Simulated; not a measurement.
Structure optimisation: magnesium, hcp

These are results of an electronic-structure code, DFT, RPBE, plane waves (420 eV) with PAW, scalar-relativistic, not measurements. The PAW files were generated under PBE, with cores re-solved for the functional.

k-point mesh 11×11×6, Fermi-Dirac smearing 0.1 eV, no spin polarisation. Cell and atoms relax.

Starting structure:

```
CELL_PARAMETERS angstrom
3.20927 0.00000 0.00000
-1.60464 2.77931 0.00000
0.00000 0.00000 5.21033
ATOMIC_POSITIONS crystal
Mg 0.33333 0.66667 0.25000
Mg 0.66667 0.33333 0.75000
```

The pressure at the start is 0.7 GPa. By how much does the volume change?

From 23.24 to 23.69 Å³ per atom, 2.0 %. The final cell has a = 3.230 Å, c = 5.245 Å (c/a = 1.624).

How much energy does the relaxation gain?

1.0 meV per atom.

Path of the relaxation (the plane waves are chosen anew near the end, which can shift the energy a little):

```
step  E − E(final) (meV/atom)  V (Å³/atom)  P (GPa)  max force (eV/Å)
   0                     0.99       23.237     0.70             0.000
   1                     0.05       23.608     0.13             0.000
   2                     0.01       23.694     0.00             0.000
   3                     0.00       23.694     0.00             0.000
```

The RPBE relaxation behind this (2 atoms in its input) needed 9.8 s on one thread (processor not recorded). The program was a development build.
